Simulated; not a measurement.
# How AgNO2 converges under other mixers and occupations

Aim: run AgNO2 with the default SCF settings, then change one group of settings at a time and see what moves: the number of iterations, the state or the numbers. We look at AgNO2: the deposited crystal structure (space group Imm2), with 4 atoms per cell. Source: COD entry 2105346, which need not be the ambient phase.

Method: DFT PBEsol, PAW, plane waves, scalar-relativistic.

2 further runs of the same task are left out: 1 that didn't finish, 1 set aside as unsound or not needed.

## Step 1: Starting point

It takes space group Imm2 (No. 44, orthorhombic). The conventional cell has a = 3.528 Å, b = 6.172 Å, c = 5.181 Å, α = 90.00°, β = 90.00°, γ = 90.00°. N (site symmetry mm2) has 2 O at 1.25 Å as nearest neighbours. Ag (site symmetry mm2) has 1 N at 2.30 Å and 2 O at 2.44 Å as nearest neighbours. O (site symmetry m) has 1 N at 1.25 Å as nearest neighbours.

Coordinates:

```cif
data_structure
_symmetry_space_group_name_H-M 'P 1'
_symmetry_Int_Tables_number 1
_cell_length_a 4.3984
_cell_length_b 4.3984
_cell_length_c 4.3984
_cell_angle_alpha 132.712
_cell_angle_beta 90.886
_cell_angle_gamma 107.833
_cell_volume 56.41
loop_
_atom_site_label
_atom_site_type_symbol
_atom_site_fract_x
_atom_site_fract_y
_atom_site_fract_z
_atom_site_occupancy
N1 N 0.44460 0.44460 0.00000 1
Ag1 Ag 0.00000 0.00000 0.00000 1
O1 O 0.74480 0.57470 0.17010 1
O2 O 0.40460 0.57470 0.82990 1
```

Atoms are counted from 1 in the order of input.yaml (O4 and so on).

Changes shown after the default run: linear mixing, β 0.2, no preconditioner; Fermi–Dirac smearing, width 0.15 eV; Anderson, β 0.8, backtracking line search; Methfessel–Paxton smearing, width 0.3 eV; cold smearing, width 0.3 eV; fixed occupations; Fermi–Dirac width 0.003 eV, no switch to direct minimisation.

The search for lower states is off throughout, and inputs that name a mixer don't switch to direct minimisation unless they say so. Spin polarisation is off.

## Step 2: Default SCF settings

Input file input.yaml:

```yaml
crystal:
  lattice:
    - [-1.764, 3.086, 2.5905]
    - [1.764, -3.086, 2.5905]
    - [1.764, 3.086, -2.5905]
  atoms:
    - { symbol: "N", position: [0.4446, 0.4446, 0.0] }
    - { symbol: Ag, position: [0.0, 0.0, 0.0] }
    - { symbol: O, position: [0.7448, 0.5747, 0.1701] }
    - { symbol: O, position: [0.4046, 0.5747, 0.8299] }
hamiltonian:
  xc: pbesol
  pseudopotentials: { kind: paw }
basis:
  ecutwfc: 420
kpoints:
  mp_grid: { grid: [6, 8, 7] }
scf:
  occupations: { method: gaussian, width: 0.05 }
  lower_state_search: "off"
output:
  forces: true
  stress: true
  write_density: true
  write_potential: true
  elf: true
  volumetric_format: npy
```

Started as:

```bash
> dft run input.yaml --threads 2 --pin off --max-ram 5120MiB --backend cpu --events-out ev --progress --plain --runs-dir out
```

Standard output, shortened:

```text
Warning: crystal.symmetry: narrowed to the stabiliser of the k-point mesh — unitary ops 4 → 1; excluded 3 operations that carry a point of the 6×8×7 mesh (shift [0, 0, 0]) off the mesh (the run samples exactly the mesh kpoints.mp_grid names, as under crystal.symmetry.detect: false, and [...]
Pseudopotentials: kind: paw
Pseudopotential: N, paw, valence charge 5, recommended cutoff 420 eV (normal), N.paw
Pseudopotential: Ag, paw, valence charge 19, recommended cutoff 420 eV (normal), Ag.paw
Pseudopotential: O, paw, valence charge 6, recommended cutoff 420 eV (normal), O.paw
Functional definition: PBEsol
[...]
Crystal: 4 atoms, lattice volume = 56.408 Å³
Basis set: ecut = 420 eV, 1103 PW (Γ), exchange–correlation on 60×60×60 points (8 copies of the dense FFT grid, shifted against one another)
Bands: 22, of which v1, the nominal top of the filled ones, is band 18 counted from 1 (17 counted from 0)
Symmetry: 1 space group operations
k-points: 170 of 336 (time reversal used)
[...]
SCF iter   1: F=—  HF=-9017.941454 eV  |F-HF|=—  |Δ(HF+E_count)|=         —  Δρ=1.08e-2  dr2=5.03e-2  ethr=1.77e-3  ⟨swp⟩=6.6  Hψ=16664  notcnv=0
[...]
SCF iter   7: F=-9017.927283 eV  HF=-9017.927283 eV  |F-HF|=2.29e-8  |Δ(HF+E_count)|=   5.30e-7  Δρ=1.19e-5  dr2=4.71e-8  ethr=2.78e-10  ⟨swp⟩=7.0  Hψ=25233  notcnv=0
[...]
SCF converged after 7 iterations
Free energy (F): -9017.927283 eV
[...]
E sigma→0 (E₀):  -9017.927283 eV
Fermi energy:    6.753492 eV
[...]
--- Forces (eV/Å), atoms counted from 1 ---
  atom   1  N      0.00003183     0.00014221    -0.49325228
  atom   2  Ag     0.00000401     0.00004880     0.21116939
  atom   3  O     -0.00003546     0.39133586     0.14104686
  atom   4  O     -0.00000030    -0.39133903     0.14094917
[...]
--- Stress (GPa, compression-positive) ---
       -0.691242      -0.000197      -0.000329
       -0.000197       1.484939      -0.000146
       -0.000329      -0.000146      -3.875499
  P = ⅓ Tr σ = -1.0273 GPa (-10.273 kbar)
--- Band table (eV; the first three rows and the last of 170) ---
  k-point 0: bands = ["-83.5936", "-47.1889", "-47.1590", "-47.0893", "-19.3399", "-14.5833", "-4.7494", "-1.9385", "-1.7412", "-0.9617", "2.4720", "2.5296", "2.9874", "3.6543", "3.7833", "4.7846", "4.9719", "5.3604", "8.4170", "9.5308", "15.5350", "15.5416"]
[...]
```

Run time: 38 s. Hardware: 2 threads of AMD EPYC (Zen 3), shared host; peak memory 0.51 GiB.

The reference: 7 iterations with the default settings (MSR1 mixing, preconditioner none); with a gap of 1.51 eV on the k-mesh.

Axes a, b and c in the maps are those of this run's conventional cell (a, b, c = 3.528, 6.172, 5.181 Å).

Density in a lattice plane of the grid's cell (edges 6.17 and 5.18 Å, at 0.000 of the third edge), which holds N and Ag and O.

Ten even steps from ' ' (0.01 e/Å³) to '@' (21.11 e/Å³):
```
**++::                                      ::++
::..                                          ..
                                                
                                                
        ..                              ..      
    ..::--::..                      ..::--::..  
    ..::----..                      ..----::..  
........::..                          ..::......
......                                      ....
....                                          ..
                                                
                                                
                                                
::..                                          ..
**++::                                      ::++
@@##==..                                  ..==##
```
Columns run along the first of these edges and rows up along the second, over one cell in 24 and 16 even steps from the bottom left corner. Atoms in the plane (fractional): N at (0.00, 0.44), Ag at (0.00, 0.00), O at (0.17, 0.57), O at (0.83, 0.57).

ELF in the same plane.

Ten even steps from ' ' (0.00) to '@' (0.95):
```
####++==::..                          ..::==++##
++++--::..                              ..::--++
::::..........                      ..........::
  ..::++****==::                  ::==****++::..
  ::##@@@@%%##++..              ..++##%%@@@@##::
..--####**##%%##==              ==##%%##**####--
==**##==--**%%%%++..          ..++%%%%**--==##**
::++%%##**%%@@%%==..          ..==%%@@%%**##%%++
..--**++**##%%**::              ::**%%##**++**--
%%%%##--::----::                  ::----::--##%%
@@@@##--                                  --##@@
==--::..                                  ..::--
..........                              ........
++++==::....                            ..::==++
####++==::..                          ..::==++##
@@%%**==::..                          ..::==**%%
```
Columns run along the first of these edges and rows up along the second, over one cell in 24 and 16 even steps from the bottom left corner. Atoms in the plane (fractional): N at (0.00, 0.44), Ag at (0.00, 0.00), O at (0.17, 0.57), O at (0.83, 0.57).

Both are smooth fields of the valence electrons: close to the nuclei they are not physical.

The highest ELF values outside the cores: 0.95 in the shell around N, 0.7 Å from N; 0.91 beside O, off the lines to its neighbours, 0.5 Å from O; 0.81 on the N–O line, 0.6 Å from N.

## Step 3: Linear mixing, β 0.2, no preconditioner

input.yaml: that of step 2 with these lines changed.

```diff
@@ -20,2 +20,5 @@
   lower_state_search: "off"
+  algorithm: density_mixing
+  max_iter: 70
+  mixing: { algorithm: anderson, ndim: 1, beta: 0.2, preconditioner: none }
 output:
@@ -23,5 +26 @@
   stress: true
-  write_density: true
-  write_potential: true
-  elf: true
-  volumetric_format: npy
```

Started as:

```bash
> dft run input.yaml --threads 2 --pin off --max-ram 5120MiB --backend cpu --events-out ev --progress --plain --runs-dir out
```

Standard output, shortened:

```text
[... 27 lines as in an earlier run ...]
SCF iter   1: F=—  HF=-9017.941454 eV  |F-HF|=—  |Δ(HF+E_count)|=         —  Δρ=1.08e-2  dr2=5.03e-2  ethr=1.77e-3  ⟨swp⟩=6.6  Hψ=16664  notcnv=0
[...]
SCF iter  23: F=-9017.927283 eV  HF=-9017.927283 eV  |F-HF|=1.68e-7  |Δ(HF+E_count)|=   9.20e-8  Δρ=2.16e-5  dr2=8.51e-8  ethr=2.78e-10  ⟨swp⟩=3.0  Hψ=10541  notcnv=0
[...]
SCF converged after 23 iterations
Stability not checked: this state was not tested for a lower state beside it, because the mixer in use, unlike msr1, does not test its closes by its own steps (another_mixer; see scf.mixing.algorithm and scf.lower_state_search)
Free energy (F): -9017.927283 eV
[...]
E sigma→0 (E₀):  -9017.927283 eV
Fermi energy:    6.753569 eV
[... 27 lines left out: energy terms, forces, stress ...]
```

It took 55 s on 2 threads of AMD EPYC (Zen 3), shared host; peak memory 0.49 GiB.

23 iterations against 7; the same free energy.

## Step 4: Fermi–Dirac smearing, width 0.15 eV

input.yaml: that of step 3 with these lines changed.

```diff
@@ -18,7 +18,5 @@
 scf:
-  occupations: { method: gaussian, width: 0.05 }
+  occupations: { method: fermi_dirac, width: 0.15 }
   lower_state_search: "off"
-  algorithm: density_mixing
   max_iter: 70
-  mixing: { algorithm: anderson, ndim: 1, beta: 0.2, preconditioner: none }
 output:
```

Started as:

```bash
> dft run input.yaml --threads 2 --pin off --max-ram 5120MiB --backend cpu --events-out ev --progress --plain --runs-dir out
```

Standard output, shortened:

```text
[... 27 lines as in an earlier run ...]
SCF iter   1: F=—  HF=-9017.941781 eV  |F-HF|=—  |Δ(HF+E_count)|=         —  Δρ=1.08e-2  dr2=5.03e-2  ethr=1.77e-3  ⟨swp⟩=5.6  Hψ=16154  notcnv=0
[...]
SCF iter   7: F=-9017.927650 eV  HF=-9017.927650 eV  |F-HF|=3.07e-8  |Δ(HF+E_count)|=   5.40e-7  Δρ=1.12e-5  dr2=3.84e-8  ethr=2.78e-10  ⟨swp⟩=3.5  Hψ=16165  notcnv=0
[...]
SCF converged after 7 iterations
Free energy (F): -9017.927650 eV
[...]
E sigma→0 (E₀):  -9017.926281 eV
Entropy (-TS):   -0.002738 eV (-0.685 meV/atom)
Fermi energy:    6.784208 eV
[...]
--- Forces (eV/Å), atoms counted from 1 ---
  atom   1  N      0.00003162     0.00010813    -0.49779823
  atom   2  Ag     0.00000389     0.00003941     0.21173936
  atom   3  O     -0.00003539     0.39417678     0.14304107
  atom   4  O     -0.00000021    -0.39417369     0.14294004
[...]
--- Stress (GPa, compression-positive) ---
       -0.700159      -0.000196      -0.000329
       -0.000196       1.492025      -0.000114
       -0.000329      -0.000114      -3.875568
  P = ⅓ Tr σ = -1.0279 GPa (-10.279 kbar)
```

It took 32 s on 2 threads of AMD EPYC (Zen 3), shared host; peak memory 0.5 GiB.

7 iterations, as in the default run; free energy shifted by -0.1 meV/atom, zero-width estimate shifted by +0.3 meV/atom, forces change by up to 0.005 eV/Å.

## Step 5: Anderson, β 0.8, backtracking line search

input.yaml: that of step 4 with these lines changed.

```diff
@@ -18,5 +18,7 @@
 scf:
-  occupations: { method: fermi_dirac, width: 0.15 }
+  occupations: { method: gaussian, width: 0.05 }
   lower_state_search: "off"
+  algorithm: density_mixing
   max_iter: 70
+  mixing: { algorithm: anderson, beta: 0.8, globalisation: backtrack }
 output:
```

Started as:

```bash
> dft run input.yaml --threads 2 --pin off --max-ram 5120MiB --backend cpu --events-out ev --progress --plain --runs-dir out
```

Standard output, shortened:

```text
[... 27 lines as in an earlier run ...]
SCF iter   1: F=—  HF=-9017.937268 eV  |F-HF|=—  |Δ(HF+E_count)|=         —  Δρ=1.08e-2  dr2=5.14e-2  ethr=3.10e-3  ⟨swp⟩=4.8  Hψ=14309  notcnv=0
[...]
SCF iter   7: F=-9017.927283 eV  HF=-9017.927283 eV  |F-HF|=4.86e-9  |Δ(HF+E_count)|=   1.38e-6  Δρ=6.50e-6  dr2=2.01e-8  ethr=8.33e-11  ⟨swp⟩=3.1  Hψ=16305  notcnv=0
[...]
SCF converged after 7 iterations
[... 1 line as in an earlier run ...]
Free energy (F): -9017.927283 eV
[...]
E sigma→0 (E₀):  -9017.927283 eV
Fermi energy:    6.753510 eV
[... 27 lines left out: energy terms, forces, stress ...]
```

Wall time 31 s (2 threads of AMD EPYC (Zen 3), shared host); peak memory 0.5 GiB.

The count stays at 7. Against the default run: the same free energy.

(Part 1 of 2 ends here.)
